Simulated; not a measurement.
# CuTe₂Br (P2_1/c): the band gap by level of theory

All numbers come from a PAW code. Non-magnetic throughout; all numbers are computed.

The cell is CuTe₂Br (P2_1/c) from a database of computed structures; cell and atoms were relaxed with r2SCAN+rVV10. It is monoclinic, P2_1/c (No. 14); conventional cell a = 8.353 Å, b = 5.018 Å, c = 12.306 Å, β = 116.7°, 28.79 Å³ an atom. Cu has 2 Br at 2.46 Å and 2 Te at 2.52–2.53 Å; Te has 1 Cu at 2.52 Å and 2 Te at 2.75–2.84 Å; Te has 1 Cu at 2.53 Å and 2 Te at 2.75–2.84 Å; Br has 2 Cu at 2.46 Å.

```xyz
16
Lattice="8.3526 0.0000 -0.0396 0.0000 5.0176 0.0000 -5.4855 0.0000 11.0160" Properties=species:S:1:pos:R:3 pbc="T T T"
Cu    5.4638    0.7467    2.7203
Cu    0.1461    3.2555    2.7481
Cu   -2.5967    4.2709    8.2561
Cu    2.7210    1.7621    8.2283
Te    1.3556    0.0262    9.4510
Te    4.0748    4.0082    1.5486
Te    1.3320    3.5182    7.0566
Te   -1.2077    1.0094    9.4278
Te   -1.2313    2.5350    7.0334
Te    1.5115    4.9913    1.5254
Te    4.0984    2.4826    3.9430
Te    1.5351    1.4994    3.9198
Br    4.2181    0.4978    6.7486
Br    6.9609    2.0110    1.2406
Br   -1.3511    4.5198    4.2278
Br   -4.0938    3.0066    9.7358
```

Gaps on the r2SCAN+rVV10 cell, each the least over its mesh and the special points:
```json
{"level": "PBE+SOC", "k mesh": "4×6×2", "gap (eV)": "0.57", "kind": "indirect", "edges": "(-0.094, 3/8, -0.073) → Γ", "least direct gap (eV)": "0.72"}
{"level": "r2SCAN", "k mesh": "4×6×2", "gap (eV)": "0.71", "kind": "indirect", "edges": "(-0.094, 3/8, -0.073) → Γ", "least direct gap (eV)": "0.89"}
{"level": "HSE06", "k mesh": "2×4×2", "gap (eV)": "1.29", "kind": "indirect", "edges": "(-0.094, 3/8, -0.073) → Γ", "least direct gap (eV)": "1.59"}
{"level": "PBE0", "k mesh": "2×4×2", "gap (eV)": "1.95", "kind": "indirect", "edges": "(-0.094, 3/8, -0.073) → Γ", "least direct gap (eV)": "2.26"}
```
PBE+SOC: smearing of 0.02 eV; the others have fixed occupations.
Wave cutoffs: 420 eV, 500 eV (r2SCAN).
Points off the special ones are mesh points or PBE's searched band edges, reused at the other levels. PBE's own run along the path (0.59 eV) came before the search for the edges and missed one, so it isn't listed.

The HSE06 gap is indirect, 1.29 eV (k = (-0.094, 3/8, -0.073) to Γ), below the direct gap of 1.59 eV at Γ–A (0.90 of the way from Γ).

Among these functionals the gap stays indirect.

Only the levels marked +SOC include spin-orbit coupling.

Coordinates of k points refer to the reciprocal vectors of the primitive cell of the runs.

The meshes of the hybrids are coarse, so their gaps aren't converged to the digits shown.

Timing: 7 timed runs behind this (inputs of 16 atoms) took 9.8 s to 3.8 min of wall time each (median 28 s), on one NVIDIA H100 GPU, with 2 threads of AMD EPYC 7R13 (Zen 3). Among them: r2SCAN single point, 9.8 s; PBE band structure, 27 s; r2SCAN+rVV10 relaxation, 2.1 min; HSE06 single point, 2.7 min; PBE0 single point, 3.8 min. The times give a sense of scale, and aren't a controlled comparison. The hosts were shared with other jobs. The program was a development build.
